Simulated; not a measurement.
Ideal shear of a crystal plane in BaTiO3

Theory: DFT r2SCAN, scalar-relativistic, plane waves, PAW. Cutoff 500 eV, Γ-centred 6×6×2 k-points, Gaussian smearing of 0.05 eV. No spin polarisation. Energies are free energies at this smearing, counted from the undisturbed cell; pressure is positive in compression.

Reference structure (relaxed at this level; it needn't be the usual structure):

```
CELL_PARAMETERS angstrom
0.00000 2.85798 -2.87415
-3.96333 0.00000 0.00000
0.00000 8.57394 8.62245
ATOMIC_POSITIONS crystal
Ba 0.99174 0.00000 0.91965
Ba 0.99174 0.00000 0.25299
Ba 0.99174 0.00000 0.58632
Ti 0.47618 0.50000 0.09151
Ti 0.47618 0.50000 0.42484
Ti 0.47618 0.50000 0.75817
O 0.50980 0.00000 0.08030
O 0.50980 0.00000 0.41363
O 0.50980 0.00000 0.74697
O 0.01999 0.50000 0.08154
O 0.01999 0.50000 0.41488
O 0.01999 0.50000 0.74821
O 0.50607 0.50000 0.24357
O 0.50607 0.50000 0.57690
O 0.50607 0.50000 0.91024
```

The cut lies on the cell's a–b face, a (0 1 1) plane (indices in the standard cell, whose axes needn't be the Cartesian ones shown) of area 16.06 Å², between layers 1.95 Å apart. Vector c is tilted by f times 1·a + 0·b (length 4.053 Å) with the atoms' Cartesian places fixed: one unrelaxed fault a cell. The traction is dγ/du, the slope of γ against the slip u in Å.

```csv
f,γ (mJ/m²),traction (GPa)
0.0000,0,0.0
0.1000,415,20.7
0.2000,1676,41.0
0.3000,3612,51.6
0.4000,5516,37.2
0.5000,6250,-3.6
0.6000,5284,-40.2
0.7000,3380,-49.2
0.8000,1573,-37.9
```

Q: Read off the first barrier and the stress needed to climb it, and compare with Frenkel's sinusoid.

A: The traction changes sign between f = 0.400 and 0.500, so by linear interpolation the first maximum lies at f = 0.491, a slip of 1.99 Å, with γ ≈ 6255 mJ/m², which stands in for the unstable fault energy γ_us, and the steepest sampled slope before it is 51.6 GPa. A sinusoid γ = γ_us sin²(πu/λ) with its maximum there has λ = 3.98 Å and a largest slope πγ_us/λ = 49.4 GPa (1 mJ/m² per Å = 0.01 GPa).

Q: Is there a metastable fault on this line?

A: Apart from points where γ returns to about zero, no local minimum shows among the samples, so at this sampling the line offers no fault for a dislocation to split on; a fault can still lie off the line.

The cut is rigid; relaxing the faces lowers these energies and usually the stresses.

Cost: 9 runs of about 14 core-minutes in all, on Intel Xeon Processor @ 2.70GHz (shared hosts).